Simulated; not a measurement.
Superlattices of relaxed bulk AlN (P6_3mc, 10.65 Å³/atom, gap on the mesh 4.03 eV) and GaN in the same structure; m/n counts planes of the exchanged element, first for AlN. Cell and atoms are relaxed, and the formation energy counts from both relaxed end members.

Computed with DFT PBE, scalar-relativistic, plane waves, PAW.

Cutoff 420 eV, Gaussian smearing of 0.02 eV, energies at zero smearing, symmetry of each start kept, no spin polarisation.

```csv
start,atoms,k mesh,formation energy (meV/atom),volume (Å³/atom),gap on the mesh (eV)
5/1 along [001],12,12×12×2,4.6,10.83,3.29
2/1 along [001],12,12×12×2,7.7,11.02,3.03
1/3 along [001],8,12×12×4,6.4,11.48,2.14
2/4 along [001],12,12×12×2,6.9,11.39,2.18
```

Cost: 9 timed runs behind this took 1.9 to 80 s of wall time each (median 30 s), on 1 to 2 threads of Arm Neoverse V1 or Arm Neoverse V2 (where recorded). Some hosts were shared, and the program was a development build.
